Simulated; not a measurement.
Structure: a 6-atom cell of BaHI started from a crystallographic database with hydrogen sites as listed, at its r2SCAN minimum. Space group P4/nmm (No. 129), tetragonal; a = 4.740 Å, c = 7.824 Å in the conventional setting, 29.29 Å³ an atom. Around Ba lie 4 H at 2.73 Å and 6 I at 3.60–4.00 Å; around H lie 4 Ba at 2.73 Å and 4 I at 3.56 Å; around I lie 4 H at 3.56 Å and 6 Ba at 3.60–4.00 Å.

The questions ask for values computed with a PAW code on this geometry. Non-magnetic throughout; all numbers are computed.

Task: What gap does PBE give, and where are the band edges?

Result: PBE gives a direct gap of 2.77 eV at Z.

Task: Estimate the gap with PBE+SOC on 6×6×4.

Result: With PBE+SOC the gap is 2.66 eV and direct, at Z. The gap differs by -0.11 eV from PBE's.

Task: How does the gap change from PBE to r2SCAN (6×6×4)?

Result: The r2SCAN gap is direct at Z: 3.19 eV. The gap differs by +0.42 eV from PBE's.

Task: Order these levels by the gap that they give, smallest first.
A. HSE06
B. PBE0
C. r2SCAN
D. r2SCANh
E. DDH-PBE0
F. PBE
G. LDA

Result: G (2.57 eV), F (2.77 eV), C (3.19 eV), A (3.66 eV), D (3.75 eV), E (4.18 eV), B (4.36 eV).

Task: How strongly does the crystal screen a field with clamped ions (PBE)?

Result: The clamped-ion dielectric constant comes out as 4.48 in all directions. Born charges, averaged over directions: Ba +2.50, H -1.13, I -1.37 e. The program notes that the ground state's band table doesn't vouch for all the bands that the response reads.

Task: What do these levels agree on?

Result: r2SCAN covers 46 % of the step from PBE to HSE06. For gaps to 0.1 eV, spin-orbit coupling (up to 0.11 eV here) has to be included. Among these functionals the gap stays direct.

Only the levels marked +SOC include spin-orbit coupling.

The meshes of the hybrids are coarse, so their gaps aren't converged to the digits shown.

Cost: 11 timed runs behind this (inputs of 6 atoms) took 4.8 to 41 s of wall time each (median 26 s), on 2 threads of AMD EPYC 7R13 (Zen 3), plus one NVIDIA H100 GPU for 6 of the runs. Of these: LDA single point, 4.8 s on 2 threads; PBE band structure, 9.2 s on 2 threads; PBE0 single point, 26 s on one NVIDIA H100 GPU, with 2 threads; PBE relaxation, 28 s on 2 threads; r2SCANh single point, 35 s on one NVIDIA H100 GPU, with 2 threads; r2SCAN relaxation, 41 s on 2 threads. Each time covers all that its run computed. The hosts were shared, so the times are rough. The program was a development build.
